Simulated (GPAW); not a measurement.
Crystal: Al2O3.

```xyz
5
Lattice="3.0175 0.0000 0.0000 -1.5087 2.6132 0.0000 0.0000 0.0000 7.5746" Properties=species:S:1:pos:R:3 pbc="T T T"
Al    0.0000    0.0000    5.4693
Al    0.0000    0.0000    2.1054
O     0.0000    0.0000    3.7873
O     1.5087    0.8711    6.0638
O     0.0000    1.7421    1.5108
```

Measurements of this composition are mostly on another form, of space group No. 167.

| Quantity | Value |
| --- | --- |
| Program | GPAW 26.7.0 |
| Task | relaxation of cell and atoms |
| Functional | PBE |
| Potentials or basis | GPAW PAW data sets (gpaw-data 1.2.1) |
| Cutoff | 800 eV |
| Basis | pw |
| k mesh | 7 × 7 × 3 |
| Occupations | fermi-dirac, width 0.05 eV |
| Spin | no spin polarisation |

At the start: pressure 1.4 GPa; volume 11.95 Å³/atom.

Task: How do energy, volume and symmetry change on relaxing?

Result: Over 16 steps the energy falls by 4.9 meV/atom and the volume is 13.05 Å³/atom (+9.2 %); space group P-3m1 (No. 164, to 0.05 Å).

Step by step:
| step | energy change (eV) | largest force (eV/Å) | pressure (GPa) | volume (Å³) |
| --- | --- | --- | --- | --- |
| 1 | 0.0000 | 0.0507 | 1.40 | 59.73 |
| 2 | -0.0007 | 0.0240 | 1.18 | 59.78 |
| 3 | -0.0021 | 0.0914 | 0.42 | 60.01 |
| 4 | -0.0025 | 0.0774 | 0.17 | 60.10 |
| 5 | -0.0032 | 0.0896 | -0.10 | 60.26 |
| 6 | -0.0039 | 0.1156 | -0.27 | 60.43 |
| 7 | -0.0055 | 0.1356 | -0.52 | 60.80 |
| 8 | -0.0078 | 0.1444 | -0.70 | 61.33 |
| 9 | -0.0104 | 0.1084 | -0.74 | 61.91 |
| 10 | -0.0119 | 0.0312 | -0.64 | 62.24 |
| 11 | -0.0131 | 0.0845 | -0.48 | 62.39 |
| 12 | -0.0149 | 0.1539 | -0.22 | 62.59 |
| 13 | -0.0179 | 0.2065 | 0.11 | 62.98 |
| 14 | -0.0215 | 0.1594 | 0.34 | 63.75 |
| 15 | -0.0239 | 0.0364 | 0.30 | 64.73 |
| 16 | -0.0245 | 0.0112 | 0.12 | 65.24 |

Final structure:
```
Al O
1.0
     3.02117    0.00000    0.00000
    -1.51059    2.61641    0.00000
     0.00000    0.00000    8.25367
Al O
2 3
Direct
  0.00000 0.00000 0.70433
  0.00000 0.00000 0.29567
  0.00000 0.00000 0.50000
  0.66667 0.33333 0.77683
  0.33333 0.66667 0.22317
```

Caveat: the real-space grid changes only in steps as the cell moves.

Timing: the PBE cell relaxation behind this (5 atoms in its input) took 6.7 min (wall time) on one thread of Arm Neoverse V1. The host was shared with other jobs, which can slow a run.
